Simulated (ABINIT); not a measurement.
LaSb:

```
CELL_PARAMETERS angstrom
0.00000 3.24500 3.24500
3.24500 0.00000 3.24500
3.24500 3.24500 0.00000
ATOMIC_POSITIONS crystal
La 0.00000 0.00000 0.00000
Sb 0.50000 0.50000 0.50000
```

Base run:

| Property | Result |
| --- | --- |
| Program | ABINIT 10.8.3 (patched build) |
| Functional | r2SCAN |
| Potentials or basis | PseudoDojo NC SR PBE v0.4.1 standard |
| Cutoff | 2014 eV |
| k mesh | 7 × 7 × 7 |
| Occupations | fermi-dirac, width 0.05 eV |
| Spin | no spin polarisation |

Its results: band gap on the k mesh none (metal or under the smearing width); pressure 0.9 GPa.

Question: The run is repeated on the same cell with these changes: potentials or basis from PseudoDojo NC SR PBE v0.4.1 standard to JTH PAW PBE v2.0; cutoff from 2014 eV to 653 eV. What comes out?

Answer: Band gap on the k mesh none (metal or under the smearing width); pressure 2.0 GPa.

Caveats: a meta-GGA on potentials with a model core is unreliable (some runs); the potentials were made for another functional, which shifts forces and pressure (some runs); the PAW data sets were made with another functional, which shifts forces and pressure a little (some runs).

Time and hardware: of two timed runs behind this (r2SCAN single point; inputs of 2 atoms), the shorter took 33 s of wall time and the longer 21 min, on 4 MPI ranks of Intel Xeon 6975P-C (Granite Rapids). Launch command: `mpirun --bind-to none -np 4 abinit run.abi > log 2>&1`. The hosts were shared, so the times are rough.
